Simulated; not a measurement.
Input and command of a calculation (plane waves; scalar-relativistic PAW potentials unless the input names others):

```yaml
crystal:
  lattice:
    - [-1.9089353641, 1.8844935578, 4.8788165841]
    - [1.9089353641, -1.9333771704, 4.8979059377]
    - [1.9089353641, 1.9333771704, -4.8979059377]
  atoms:
    - { symbol: Ti, position: [0.0, 0.0, 0.0] }
    - { symbol: Ti, position: [0.75, 0.25, 0.5] }
    - { symbol: O, position: [0.2052765759, 0.2052765759, 0.0] }
    - { symbol: O, position: [0.9552765759, 0.4552765759, 0.5] }
    - { symbol: O, position: [0.5447234241, 0.0447234241, 0.5] }
    - { symbol: O, position: [0.7947234241, 0.7947234241, 0.0] }
basis:
  ecutwfc: 420
kpoints:
  mp_grid: { grid: [0, 8, 8] }
hamiltonian:
  xc: pbe
  hubbard: { sites: [{ species: Ti, l: d, u_eff: 4.0 }] }
scf:
  occupations: { method: gaussian, width: 0.05 }
  max_iter: 75
output:
  forces: true
  eigenvalues: true
  stress: true
```

```bash
dft run input.yaml --threads 1 --pin off --max-ram 2560MiB --backend cpu --events-out ev --progress --plain --runs-dir out
```

Will this input run?

The program refuses it, because of a mesh with a zero (kpoints.mp_grid.grid: [8, 8, 8] → [0, 8, 8]). With the sound run's settings it is accepted.

Abridged log:
```
Error: invalid value for `kpoints.mp_grid.grid`: each dimension must be in 1..=255
```